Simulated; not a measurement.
Crystal: TiSeS.

```xyz
3
Lattice="3.4883 0.0000 0.0000 -1.7441 3.0209 0.0000 0.0000 0.0000 6.1819" Properties=species:S:1:pos:R:3 pbc="T T T"
Se    1.7441    1.0070    1.5035
Ti    0.0000    2.0140    6.0952
S     0.0000    0.0000    4.7651
```

The cell comes from a database or a generator and needn't be the stable form of this composition.

Program: an electronic-structure code. Alike in all runs: potentials or basis built-in PAW; no spin polarisation; cell as given; smearing fermi-dirac 0.05 eV.

Order these runs on this cell by their pressure, lowest first.
A. level PBEsol; k mesh 8 × 8 × 4; cutoff (eV) 420
B. level LDA; k mesh 9 × 9 × 5; cutoff (eV) 420; points for each segment of the path 14
C. level r2SCAN; k mesh 9 × 9 × 5; cutoff (eV) 500; points for each segment of the path 14

B (-5.2 GPa), A (-2.8 GPa), C (0.0 GPa).

Caveats: the PAW data sets come from PBE, with cores solved anew for the run's functional, which leaves a small shift of forces and pressure; this functional lacks dispersion, which binds the layers, so the pressure and a relaxed spacing across them are unreliable (some runs).

Not every run made on this cell is shown here.

Time and hardware: 3 timed runs behind this (inputs of 3 atoms) needed 6.2 to 42 s of wall time each, on 2 threads of AMD EPYC (Zen 3) or Arm Neoverse V2. For example: LDA band structure, 28 s; r2SCAN band structure, 42 s. This isn't a like-for-like benchmark. The hosts were shared, and the program was a development build.
